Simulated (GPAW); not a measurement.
Crystal: Ge.

```
CELL_PARAMETERS angstrom
-2.57449 2.57449 1.39741
2.57449 -2.57449 1.39741
2.57449 2.57449 -1.39741
ATOMIC_POSITIONS crystal
Ge 0.50000 0.50000 0.00000
Ge 0.25000 0.75000 0.50000
```

This isn't the form of Ge at room conditions, which is diamond.

```yaml
Program: GPAW 26.7.0
Task: relaxation of cell and atoms
Functional: revPBE
Dispersion: D4
Potentials_or_basis: the program's PAW data sets (release 1.2.1) made for this functional
Cutoff: 600 eV
Basis: pw
k_mesh: 8 × 8 × 8
Occupations: fermi-dirac, width 0.05 eV
Spin: no spin polarisation
```

At the start: pressure -1.1 GPa; volume 18.52 Å³/atom.

Problem. Where does the relaxation end?

Solution. Over 7 steps the energy falls by 7.8 meV/atom and the volume is 18.29 Å³/atom (-1.3 %); space group I4_1/amd (No. 141, to 0.05 Å).

Step by step:
```tsv
step	energy change (eV)	largest force (eV/Å)	pressure (GPa)	volume (Å³)
1	0.0000	0.0000	-1.14	37.05
2	-0.0032	0.0000	-0.92	36.94
3	-0.0124	0.0000	0.46	36.33
4	-0.0136	0.0000	0.70	36.23
5	-0.0146	0.0000	0.78	36.21
6	-0.0150	0.0000	0.56	36.31
7	-0.0155	0.0000	0.01	36.57
```

Final structure:
```
CELL_PARAMETERS angstrom
-2.52365 2.52365 1.43565
2.52365 -2.52365 1.43565
2.52365 2.52365 -1.43565
ATOMIC_POSITIONS crystal
Ge 0.50000 0.50000 0.00000
Ge 0.25000 0.75000 0.50000
```

Caveat: the real-space grid changes only in steps as the cell moves; pairwise dispersion overbinds metals, which lowers pressure and volume.

The revPBE+D4 cell relaxation behind this (2 atoms in its input) needed 97 s (wall time) on one thread of Arm Neoverse V1. The host was shared with other jobs.
